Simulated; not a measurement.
SiO2:

```
Si O
1.0
     4.91497    0.00000    0.00000
    -2.45748    4.25649    0.00000
     0.00000    0.00000    5.43130
Si O
3 6
Direct
  0.46891 0.00000 0.33333
  0.00000 0.46891 0.66667
  0.53109 0.53109 0.00000
  0.85583 0.58661 0.88178
  0.73078 0.14417 0.54844
  0.41339 0.26922 0.21511
  0.14417 0.73078 0.45156
  0.58661 0.85583 0.11822
  0.26922 0.41339 0.78489
```

The cell comes from a database or a generator and needn't be the stable form of this composition.

Base run:

* Program: an electronic-structure code
* Functional: HSE06
* Potentials or basis: built-in PAW
* Cutoff: 420 eV
* Density cutoff: 1680 eV
* k mesh: 4 × 4 × 4
* Occupations: fermi-dirac, width 0.05 eV
* Spin: no spin polarisation

Its results: band gap on the k mesh 7.81 eV, indirect (least direct gap 8.10 eV); largest force 0.064 eV/Å.

Problem. The run is repeated on the same cell with these changes: functional from HSE06 to PBE0. What comes out?

Solution. Band gap on the k mesh 8.58 eV, indirect (least direct gap 8.87 eV); largest force 0.070 eV/Å.

Caveats: the PAW data sets come from PBE, with cores solved anew for the run's functional, which leaves a small shift of forces and pressure.

A k mesh can miss the band edges.

Not every run made on this cell is shown here.

Wall-clock times with 9 atoms in the input: HSE06 single point, 12 s; PBE0 single point, 31 s. They ran on one NVIDIA H100 GPU, with 2 threads of AMD EPYC 7R13 (Zen 3). Each time covers all that its run computed. The hosts were shared with other jobs. The program was a development build.
